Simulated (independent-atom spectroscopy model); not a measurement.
SnH₅CBr₃N₂: microprobe k-ratios

Material: SnH₅CBr₃N₂, density 3.078 g/cm³ (from a DFT-relaxed cell). k-ratios are calculated against notional pure-element standards by Monte Carlo with 8000 tracks; absorption is included, secondary fluorescence is not, and H to Be give no line. Absorption of lines under 1 keV comes from tables that are poor there, so their k-ratios are uncertain by tens of per cent; lines near an edge of the matrix are ill-defined too.

Input settings:

```yaml
task: "epma"
elements: ["Sn", "H", "C", "Br", "N"]
counts: [1, 5, 1, 3, 2]
density: 3.078   # g/cm^3
beam_energy: 15.0   # keV
take_off_angle: 40   # deg
```

Beam 15 keV at normal incidence, take-off angle 40°.

```
 line  mass share (%)  k-ratio  k / mass fraction  escaping fraction  mean depth (nm)
Sn Lα            29.4    0.250               0.85               0.86              500
 C Kα             3.0  0.00653               0.22               0.07              620
Br Lα            59.4    0.489               0.82               0.66              560
 N Kα             6.9   0.0200               0.29               0.13              610
```

Run: 0.51 s of CPU time on 1 thread of Intel(R) Xeon(R) Processor @ 2.60GHz (shared host), peak memory 0.87 GiB. The time includes the standards where they had not yet been cached.
